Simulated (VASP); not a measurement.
Rh3Pb2Se2:

```
Pb Rh Se
1.0
     2.88439    1.66530    4.89097
    -2.88439    1.66530    4.89097
     0.00000   -3.33061    4.89097
Pb Rh Se
2 3 2
Direct
  0.50000 0.50000 0.50000
  0.00000 0.00000 0.00000
  0.00000 0.50000 0.50000
  0.50000 0.50000 0.00000
  0.50000 0.00000 0.50000
  0.21306 0.21306 0.21306
  0.78694 0.78694 0.78694
```

The cell comes from a database or a generator and needn't be the stable form of this composition.

| Quantity | Value |
| --- | --- |
| Program | VASP 6.6.1 |
| Task | single point |
| Functional | PBE |
| Potentials or basis | VASP PAW PBE potentials, release 64 (Pb_d, Rh_pv, Se) |
| Cutoff | 520 eV |
| k mesh | 6 × 6 × 6 |
| Occupations | fermi-dirac, width 0.05 eV |
| Spin | no spin polarisation |

On this cell: pressure 2.4 GPa; largest force 0.281 eV/Å; band gap on the k mesh none (metal or under the smearing width).

The same run follows on a disturbed copy (atoms moved at random, drawn with an rms of 0.05 Å):

```
CELL_PARAMETERS angstrom
2.88439 1.66530 4.89097
-2.88439 1.66530 4.89097
0.00000 -3.33061 4.89097
ATOMIC_POSITIONS crystal
Pb 0.50615 0.49019 0.50024
Pb 0.99476 0.01016 0.99566
Rh 0.00589 0.50176 0.48922
Rh 0.49311 0.49784 0.00343
Rh 0.49673 0.00150 0.50148
Se 0.22189 0.20243 0.21352
Se 0.79104 0.78136 0.78797
```

**Question.** What does the disturbed cell give?

**Answer.** The energy (extrapolated to zero smearing) moves by +6.0 meV/atom; pressure 2.5 GPa; largest force 0.727 eV/Å; band gap on the k mesh none (metal or under the smearing width).

Forces in eV/Å, atoms in the order of the input:
```
Pb  -0.064  0.023  0.079
Pb   0.208 -0.081 -0.056
Rh  -0.355 -0.390  0.024
Rh   0.174  0.663  0.241
Rh   0.409 -0.173  0.230
Se  -0.297 -0.034 -0.525
Se  -0.076 -0.008  0.007
```

Stress tensor (GPa, compression positive):
```
 2.59 -0.12  0.29
-0.12  2.69  0.04
 0.29  0.04  2.25
```

Timing: of two timed runs behind this (PBE single point; inputs of 7 atoms), the shorter needed 3.7 min of wall time and the longer 14 min, on one MPI rank of AMD EPYC 9R45 (Zen 5). Launch command: `mpirun -np 1 vasp_std > vasp.out`. The hosts were shared, so the times are rough.
